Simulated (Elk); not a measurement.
Crystal: NaI.

```
CELL_PARAMETERS angstrom
0.00000 3.23640 3.23640
3.23640 0.00000 3.23640
3.23640 3.23640 0.00000
ATOMIC_POSITIONS crystal
I 0.50000 0.50000 0.50000
Na 0.00000 0.00000 0.00000
```

Base run:

```yaml
Program: Elk 11.2.3 (patched build)
Functional: PBE
Potentials_or_basis: APW+lo converged
rgkmax: 10
k_mesh: 7 × 7 × 7
Occupations: fermi-dirac, width 0.05 eV
Spin: no spin polarisation
```

Its results: band gap on the k mesh 3.64 eV, direct.

Task: The run is repeated on the same cell with these changes: functional from PBE to PBEsol. What comes out?

Result: Band gap on the k mesh 3.51 eV, direct.

Caveats: spin-orbit coupling is left out, which moves the levels of the heavy elements; an odd mesh through Γ misses points on the zone boundary, where band edges often lie.

Not every run made on this cell is shown here.

Wall time of the runs with 2 atoms in the input: PBEsol single point, 33 s on 4 threads of AMD EPYC 7R13 (Zen 3); PBE single point, 83 s on 4 threads of Arm Neoverse N1. Each time covers all that its run computed. The hosts were shared with other jobs.
